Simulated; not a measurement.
Geometry optimisation: input, command and trajectory.

```yaml
crystal:
  lattice:
    - [4.1032991169, 0.0, 0.0]
    - [-2.0516495585, 3.5535612746, 0.0]
    - [0.0, 0.0, 6.2836]
  atoms:
    - { symbol: Ti, position: [0.0, 0.0, 0.0] }
    - { symbol: Ti, position: [0.0, 0.0, 0.5] }
    - { symbol: Sb, position: [0.3333333333, 0.6666666667, 0.25] }
    - { symbol: Sb, position: [0.6666666667, 0.3333333333, 0.75] }
basis:
  ecutwfc: 420
kpoints:
  mp_grid: { grid: [12, 12, 8] }
hamiltonian:
  xc: pbe
scf:
  occupations: { method: gaussian, width: 0.1 }
output:
  forces: true
  stress: true
  eigenvalues: true
  write_density: true
  write_potential: true
  elf: true
  volumetric_format: npy
relax:
  adjacent_minimum: "off"
  f_tol: 0.005
  max_steps: 80
  cell: { stress_tol: 0.05 }
```

```bash
dft run input.yaml --threads 1 --pin off --max-ram 2560MiB --backend cpu --events-out ev --progress --plain --runs-dir out
```

Theory: DFT PBE, scalar-relativistic, plane waves, PAW.

Of 5 frames 5 are shown, positions in Å and forces in eV/Å; the SCF threshold varies from step to step. Steps run on the plane waves of an earlier cell, with a Pulay correction in the pressure. The basis is chosen afresh for the last frame, the zero of the energies, and at times for earlier ones too; energy and pressure step there, also at an unchanged geometry. The mark taken_back stands on steps that the optimiser undid.

```xyz
4
Lattice="4.1033 0.0000 0.0000 -2.0516 3.5536 0.0000 0.0000 0.0000 6.2836" Properties=species:S:1:pos:R:3:forces:R:3 pbc="T T T" step=1 free_energy_over_end_meV_per_atom=5.91 pressure_GPa=-2.63
Ti    0.0000    0.0000    0.0000    0.0000    0.0000    0.0000
Ti    0.0000    0.0000    3.1418    0.0000    0.0000    0.0000
Sb    0.0000    2.3690    1.5709    0.0000    0.0000    0.0000
Sb    2.0516    1.1845    4.7127    0.0000    0.0000    0.0000
4
Lattice="4.0078 0.0000 0.0000 -2.0039 3.4709 0.0000 0.0000 0.0000 6.1175" Properties=species:S:1:pos:R:3:forces:R:3 pbc="T T T" step=2 free_energy_over_end_meV_per_atom=11.99 pressure_GPa=4.31 taken_back
Ti    0.0000    0.0000    0.0000    0.0000    0.0000    0.0000
Ti    0.0000    0.0000    3.0588    0.0000    0.0000    0.0000
Sb    0.0000    2.3139    1.5294    0.0000    0.0000    0.0000
Sb    2.0039    1.1570    4.5881    0.0000    0.0000    0.0000
4
Lattice="4.0591 0.0000 0.0000 -2.0295 3.5153 0.0000 0.0000 0.0000 6.2375" Properties=species:S:1:pos:R:3:forces:R:3 pbc="T T T" step=3 free_energy_over_end_meV_per_atom=-0.10 pressure_GPa=-0.20
Ti    0.0000    0.0000    0.0000    0.0000    0.0000    0.0000
Ti    0.0000    0.0000    3.1188    0.0000    0.0000    0.0000
Sb    0.0000    2.3435    1.5594    0.0000    0.0000    0.0000
Sb    2.0295    1.1718    4.6782    0.0000    0.0000    0.0000
4
Lattice="4.0548 0.0000 0.0000 -2.0274 3.5116 0.0000 0.0000 0.0000 6.2356" Properties=species:S:1:pos:R:3:forces:R:3 pbc="T T T" step=4 free_energy_over_end_meV_per_atom=-0.14 pressure_GPa=0.01
Ti    0.0000    0.0000    0.0000    0.0000    0.0000    0.0000
Ti    0.0000    0.0000    3.1178    0.0000    0.0000    0.0000
Sb    0.0000    2.3410    1.5589    0.0000    0.0000    0.0000
Sb    2.0274    1.1705    4.6767    0.0000    0.0000    0.0000
4
Lattice="4.0548 0.0000 0.0000 -2.0274 3.5116 0.0000 0.0000 0.0000 6.2356" Properties=species:S:1:pos:R:3:forces:R:3 pbc="T T T" step=5 free_energy_over_end_meV_per_atom=0.00 pressure_GPa=0.02
Ti    0.0000    0.0000    0.0000    0.0000    0.0000    0.0000
Ti    0.0000    0.0000    3.1178    0.0000    0.0000    0.0000
Sb    0.0000    2.3410    1.5589    0.0000    0.0000    0.0000
Sb    2.0274    1.1705    4.6767    0.0000    0.0000    0.0000
```

Time: 40 s on 1 thread of Intel(R) Xeon(R) 6975P-C (Granite Rapids), with other jobs on the host, peak memory 0.56 GiB.